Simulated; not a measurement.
InF3:

```xyz
8
Lattice="2.6021 1.5023 4.9075 -2.6021 1.5023 4.9075 0.0000 -3.0047 4.9075" Properties=species:S:1:pos:R:3 pbc="T T T"
In    0.0000    0.0000    7.3613
In    0.0000    0.0000    0.0000
F    -0.7583    1.5023    8.5881
F    -1.6802    0.0945    6.1344
F     0.9219    1.4079    6.1344
F     0.7583   -1.5023    6.1344
F    -0.9219   -1.4079    8.5881
F     1.6802   -0.0945    8.5881
```

The cell comes from a database or a generator and needn't be the stable form of this composition.

| Item | Value |
| --- | --- |
| Program | unnamed code |
| Task | relaxation of cell and atoms |
| Functional | PBE |
| Potentials or basis | built-in PAW |
| Cutoff | 420 eV (not typed: the program's choice for these potentials) |
| k mesh | 6 × 6 × 6 |
| Occupations | fermi-dirac, width 0.05 eV |
| Spin | no spin polarisation |

At the start: volume 14.39 Å³/atom.

Q: How do energy, volume and symmetry change on relaxing?

A: It ends after 15 steps and the volume is 16.37 Å³/atom (+13.8 %); space group R-3c (No. 167, to 0.05 Å).

The path:
| step | energy change (eV) | largest force (eV/Å) | volume (Å³) |
| --- | --- | --- | --- |
| 1 | 0.0000 | 0.1343 | 115.11 |
| 2 | -0.0462 | 0.0313 | 121.71 |
| 3 | -0.0452 | 0.0234 | 122.71 |
| 4 | -0.0439 | 0.0034 | 123.31 |
| 5 | -0.0439 | 0.0000 | 123.31 |
| 6 | -0.0983 | 0.0017 | 123.31 |
| 7 | -0.0982 | 0.0023 | 126.19 |
| 8 | -0.0889 | 0.0048 | 128.56 |
| 9 | -0.0889 | 0.0009 | 128.55 |
| 10 | -0.1186 | 0.0000 | 128.55 |
| 11 | -0.1154 | 0.0002 | 129.94 |
| 12 | -0.1133 | 0.0004 | 130.45 |
| 13 | -0.1219 | 0.0001 | 130.45 |
| 14 | -0.1203 | 0.0003 | 130.95 |
| 15 | -0.1223 | 0.0002 | 130.95 |

Final structure:
```cif
data_structure
_symmetry_space_group_name_H-M 'P 1'
_symmetry_Int_Tables_number 1
_cell_length_a 5.8347
_cell_length_b 5.8347
_cell_length_c 5.8347
_cell_angle_alpha 57.063
_cell_angle_beta 57.063
_cell_angle_gamma 57.063
_cell_volume 130.95
loop_
_atom_site_label
_atom_site_type_symbol
_atom_site_fract_x
_atom_site_fract_y
_atom_site_fract_z
_atom_site_occupancy
In1 In 0.50000 0.50000 0.50000 1
In2 In 0.00000 0.00000 0.00000 1
F1 F 0.64341 0.85659 0.25000 1
F2 F 0.14341 0.75000 0.35659 1
F3 F 0.75000 0.35659 0.14341 1
F4 F 0.35659 0.14341 0.75000 1
F5 F 0.25000 0.64341 0.85659 1
F6 F 0.85659 0.25000 0.64341 1
```

Caveat: the plane-wave basis is chosen anew once the cell has moved, so the energies of steps on either side of that aren't comparable; the pressure holds a Pulay correction of +0.6 GPa for the finite cutoff.

Timing: the PBE cell relaxation behind this (8 atoms in its input) needed 96 s (wall time) on 4 threads of Intel Xeon at 2.5 GHz (Skylake/Cascade Lake), with a peak memory of 0.58 GiB. Command: `dft run input.yaml --threads 4 --pin off --max-ram 11264MiB --backend cpu --events-out ev --progress --plain --runs-dir out`. The host was shared, and the program was a development build.
